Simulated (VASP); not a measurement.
The system is CsGeBr3.

```
Cs Ge Br
1.0
     3.96928    2.29167    3.33497
    -3.96928    2.29167    3.33497
     0.00000   -4.58333    3.33497
Cs Ge Br
1 1 3
Direct
  0.00130 0.00130 0.00130
  0.47708 0.47708 0.47708
  0.02867 0.50547 0.50547
  0.50547 0.50547 0.02867
  0.50547 0.02867 0.50547
```

The cell comes from a database or a generator and needn't be the stable form of this composition.

* Program: VASP 6.6.1
* Task: relaxation of cell and atoms
* Functional: PBEsol
* Potentials or basis: VASP PAW PBE potentials, release 64 (Cs_sv, Ge_d, Br)
* Cutoff: 600 eV
* k mesh: 6 × 6 × 5
* Occupations: gaussian, width 0.03 eV
* Spin: no spin polarisation

At the start: pressure -0.7 GPa; volume 36.40 Å³/atom.

Q: Where does the relaxation end?

A: Over 14 steps the energy falls by 9.5 meV/atom and the volume is 33.58 Å³/atom (-7.7 %); space group R3m (No. 160, to 0.05 Å).

Step by step:
| step | energy change (eV) | largest force (eV/Å) | pressure (GPa) | volume (Å³) |
| --- | --- | --- | --- | --- |
| 1 | 0.0000 | 0.1416 | -0.66 | 182.01 |
| 2 | -0.0140 | 0.2323 | -0.30 | 178.08 |
| 3 | -0.0193 | 0.3559 | 0.26 | 172.95 |
| 4 | -0.0287 | 0.2727 | 0.27 | 171.28 |
| 5 | -0.0411 | 0.1085 | 0.39 | 166.58 |
| 6 | -0.0413 | 0.0920 | 0.46 | 165.59 |
| 7 | -0.0466 | 0.0215 | 0.00 | 168.40 |
| 8 | -0.0466 | 0.0170 | -0.09 | 168.63 |
| 9 | -0.0466 | 0.0195 | -0.03 | 168.49 |
| 10 | -0.0466 | 0.0185 | -0.08 | 168.55 |
| 11 | -0.0470 | 0.0228 | 0.01 | 168.02 |
| 12 | -0.0471 | 0.0258 | 0.05 | 167.71 |
| 13 | -0.0474 | 0.0165 | 0.01 | 167.81 |
| 14 | -0.0476 | 0.0090 | -0.03 | 167.92 |

Final structure:
```xyz
5
Lattice="3.8839 2.2424 3.2134 -3.8839 2.2424 3.2134 0.0000 -4.4847 3.2134" Properties=species:S:1:pos:R:3 pbc="T T T"
Cs    0.0000    0.0000    0.0159
Ge    0.0000    0.0000    4.6948
Br   -1.9018   -1.0980    3.3077
Br    0.0000    2.1961    3.3077
Br    1.9018   -1.0980    3.3077
```

Caveat: the PAW data sets were made with another functional, which shifts forces and pressure a little.

Time and hardware: the PBEsol cell relaxation behind this (5 atoms in its input) took 13 min of wall time on 2 MPI ranks of Intel Xeon Platinum 8488C (Sapphire Rapids). Command: `mpirun -np 2 vasp_std > vasp.out`. The host was shared, so the time is rough.
